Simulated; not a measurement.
# ZrS: straining the crystal, a stretch of c alone

An exercise on one series of results from a longer session: the logs are not shown, and one member is left open.

The COD entry's cell or inner coordinates are ideal or old and differ from later refinements, so a difference from it is no clean test against experiment.

Computed with an electronic-structure code (DFT r2SCAN, scalar-relativistic, plane waves, PAW, unless a step's input says otherwise).

2 further runs of the same task are left out: 2 set aside as unsound or not needed.

### The starting structure

The structure is cubic, space group Fm-3m (No. 225). The conventional cell has a = 5.225 Å, b = 5.225 Å, c = 5.225 Å, α = 90.00°, β = 90.00°, γ = 90.00°. Zr (site symmetry m-3m) has 6 S at 2.61 Å as nearest neighbours. Around S (site symmetry m-3m) lie 6 Zr at 2.61 Å.

As a file:

```xyz
4
Lattice="2.6125 2.6125 0.0000 -2.6125 2.6125 0.0000 0.0000 0.0000 5.2249" Properties=species:S:1:pos:R:3 pbc="T T T"
Zr    0.0000    0.0000    0.0000
Zr    0.0000    2.6125    2.6125
S     0.0000    2.6125    0.0000
S     0.0000    0.0000    2.6125
```

Set-up of the first run:

The input, input.yaml:

```yaml
crystal:
  lattice:
    - [2.6124645028, 2.6124645028, 0.0]
    - [-2.6124645028, 2.6124645028, 0.0]
    - [0.0, 0.0, 5.2249290055]
  atoms:
    - { symbol: Zr, position: [0.0, 0.0, 0.0] }
    - { symbol: Zr, position: [0.5, 0.5, 0.5] }
    - { symbol: S, position: [0.5, 0.5, 0.0] }
    - { symbol: S, position: [0.0, 0.0, 0.5] }
basis:
  ecutwfc: 500
kpoints:
  mp_grid: { grid: [14, 14, 10] }
hamiltonian:
  xc: r2scan
scf:
  occupations: { method: gaussian, width: 0.1 }
output:
  forces: true
  stress: true
  eigenvalues: true
```

Run with:

```
dft run input.yaml --threads 1 --pin off --max-ram 2560MiB --backend cpu --events-out ev --progress --plain --runs-dir out
```

Among the steps run: Reference cell for the strains; At -1.0 %; At +1.0 %; The cell strained by -2.0 %; At +2.0 %; At -3.0 %; At +3.0 %.

One of the session's tables, all rows but one given; the rest of the session is left out.

It belongs to the step «Energy and stress against strain (a metal throughout)». Lengths are those of the vectors of the cell that was run; stresses in GPa:

```
strain (%)  ΔE (meV/atom)  c (Å)
      -3.0           17.2  5.068
      -2.0            6.7  5.120
      -1.0            1.2  5.173
      +0.0            0.0  5.225
      +1.0            2.1  5.277
      +2.0              ?      ?
      +3.0           14.6  5.382
```

Q: Estimate the row for strain (%) = +2.0 from the others.

Worked estimate for «ΔE (meV/atom)». A straight line through the neighbours (1.0, 2.1) and (3.0, 14.6) gives 2.1 + (14.6 − 2.1) × (2.0 − 1.0) / (3.0 − 1.0) = 8.3; a parabola fitted to 3 rows on both sides gives 7.0.

**Answer.** ΔE (meV/atom): 7.1; c (Å): 5.329. In «ΔE (meV/atom)» the line misses by +1.2 and the parabola by -0.1.

ΔE is over the unstrained cell. Stress in GPa, positive in compression, on the Cartesian axes of the input. 

Wall time of the runs: r2SCAN single point (7 runs, 4 atoms), 23 to 28 s each on one thread of Intel Xeon 6975P-C (Granite Rapids); r2SCAN cell relaxation (2 atoms), 30 s on one thread of Arm Neoverse V2. This isn't a like-for-like benchmark. The hosts were shared, and the program was a development build.
